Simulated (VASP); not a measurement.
## AgRhO2: single point with RPBE

The system is AgRhO2.

```
Ag Rh O
1.0
     1.55922    0.90021    6.33312
    -1.55922    0.90021    6.33312
     0.00000   -1.80043    6.33312
Ag Rh O
1 1 2
Cartesian
  0.0000 0.0000 0.0000
  0.0000 0.0000 9.4997
  0.0000 0.0000 2.1474
  0.0000 0.0000 16.8520
```

The cell comes from a database or a generator and needn't be the stable form of this composition.

```
Program             : VASP 6.6.1
Task                : single point
Functional          : RPBE
Potentials or basis : VASP PAW PBE potentials, release 64 (Ag_GW, Rh_GW, O_GW)
Cutoff              : 550 eV
k mesh              : 10 × 10 × 10
Occupations         : gaussian, width 0.02 eV
Spin                : no spin polarisation
```

| Property | Result |
| --- | --- |
| Pressure | 1.7 GPa |
| Largest force | 0.071 eV/Å |
| Band gap on the k mesh | 0.47 eV, indirect (least direct gap 0.65 eV) |

Forces in eV/Å, atoms in the order of the input:
```
Ag   0.000  0.000  0.000
Rh   0.000  0.000  0.000
O    0.000  0.000  0.071
O    0.000  0.000 -0.071
```

Stress tensor (GPa, compression positive):
```
1.62 0.00 0.00
0.00 1.62 0.00
0.00 0.00 1.74
```

Levels at points of the mesh, in eV from the valence-band top:
```
           k point  band 14  band 15  band 16  band 17  band 18  band 19
(0.00, 0.00, 0.00)    -1.51    -1.51    -0.92     1.28     2.88     2.88
(0.50, 0.00, 0.00)    -1.25    -0.70    -0.40     1.98     2.65     2.74
(0.50, 0.50, 0.00)    -0.91    -0.70    -0.29     1.93     2.63     2.78
(0.50, 0.50, 0.50)    -1.52    -1.52    -0.01     1.99     2.75     2.75
```

Wall time 10 min on 1 thread of Intel(R) Xeon(R) Platinum 8488C (Sapphire Rapids), on a shared host, peak memory 0.53 GiB.

Caveat: the PAW data sets were made with another functional, which shifts forces and pressure a little. A hybrid or GW would open this gap; RPBE tends to underestimate it.
